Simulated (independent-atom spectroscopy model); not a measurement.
# AlAgS₂: calculated X-ray and electron spectroscopy data

Density 3.972 g/cm³ (from a cell in the Crystallography Open Database); formula mass 199 g/mol; mass fractions Al 13.6 %, Ag 54.2 %, S 32.2 %.

**X-ray fluorescence.** Calculated with the Sherman equation for a thick sample under monochromatic light: primary fluorescence only, ideal detector. Only a fixed set of main lines is modelled (Kα, Kβ; from Sc Lℓ, Lη, Lα, Lβ1-4,6,15, Lγ1-3; from Gd Mα and Mβ, which are rough), and Siegbahn partners within 80 eV are merged at their weighted mean. Lines under 1 keV or 0.3 % are left out.

Conditions: 30 keV photons, incidence 90°, take-off 30° from the surface.

```tsv
energy (keV)	assignment	relative intensity	depth (μm)
21.990	Ag Kα2	52.4	63
22.163	Ag Kα1	100.0	63
24.932	Ag Kβ1,3	31.3	73
25.456	Ag Kβ2	5.5	75
```

The depth is the 1/e sampling depth of each line in this geometry.

**Electron-excited X-ray lines.** Calculated thin-foil intensities (RBEB ionisation, xraylib yields and rates) for an ideal detector. Only a fixed set of main lines is modelled (Kα, Kβ; from Sc Lℓ, Lη, Lα, Lβ1-4,6,15, Lγ1-3; from Gd Mα and Mβ, which are rough), and Siegbahn partners within 80 eV are merged at their weighted mean. Lines under 0.5 % are left out.

Conditions: 80 keV beam, spectrum up to 10 keV.

```csv
energy (keV),assignment,relative intensity
1.487,"Al Kα1,2",45.1
1.554,"Al Kβ1,3",0.60
2.307,"S Kα1,2",100.0
2.464,"S Kβ1,3",6.2
2.634,Ag Lℓ,2.0
2.806,Ag Lη,0.60
2.984,"Ag Lα1,2",53.3
3.151,Ag Lβ1,20.2
3.223,"Ag Lβ3,4",4.9
3.348,"Ag Lβ2,15",4.9
3.520,Ag Lγ1,1.9
3.747,"Ag Lγ2,3",0.89
```

**Photoelectron survey.** Peak areas are calculated for a homogeneous solid (computed cross sections, dipole angular factors, TPP-2M paths, tabulated binding energies of the elements, no chemical shifts). The TPP-2M gap parameter is set to 0, which shortens the paths if the solid is an insulator. Listed are full shells bound by more than 14 eV, with kinetic energy above 150 eV and area above 1 % of the strongest (a doublet is listed only if both partners pass the cuts on binding and kinetic energy, and then whole if its stronger partner passes 1 %); Auger lines and the 2s levels of N, O and F are left out, and shallow levels are bands in real solids.

Conditions: photon energy 1486.7 eV, 45° between source and analyser.

```
binding energy (eV)  assignment  relative intensity
               58.3    Ag 4p3/2                14.6
               63.7    Ag 4p1/2                 7.5
               72.6       Al 2p                 6.3
               97.0       Ag 4s                 6.4
              117.8       Al 2s                 7.4
              162.5     S 2p3/2                24.1
              163.6     S 2p1/2                12.3
              230.9        S 2s                26.6
              368.3    Ag 3d5/2               100.0
              374.0    Ag 3d3/2                68.6
              573.0    Ag 3p3/2                62.9
              603.8    Ag 3p1/2                30.7
              719.0       Ag 3s                19.1
```

**Core-loss edges.** Simulated for a thin specimen: atoms × partial cross section (first Born approximation, Dirac-Hartree-Slater continuum), single scattering, no white lines or giant resonances. Listed are K, p, d and f edges from 35 to 3200 eV; where a pair is split by more than 0.35 of the window only the lower edge is given, and overlap of windows is ignored.

Conditions: 100 keV beam, collection semi-angle 50 mrad, window 50 eV.

```tsv
edge (eV)	assignment	relative intensity	cross section (b)
58	Ag N2,3	61.4	82900
72	Al L2,3	100.0	135000
162	S L2,3	72.1	48600
368	Ag M4,5	4.7	6410
573	Ag M3	0.83	1120
1559	Al K	0.10	135
2472	S K	0.059	39.7
```
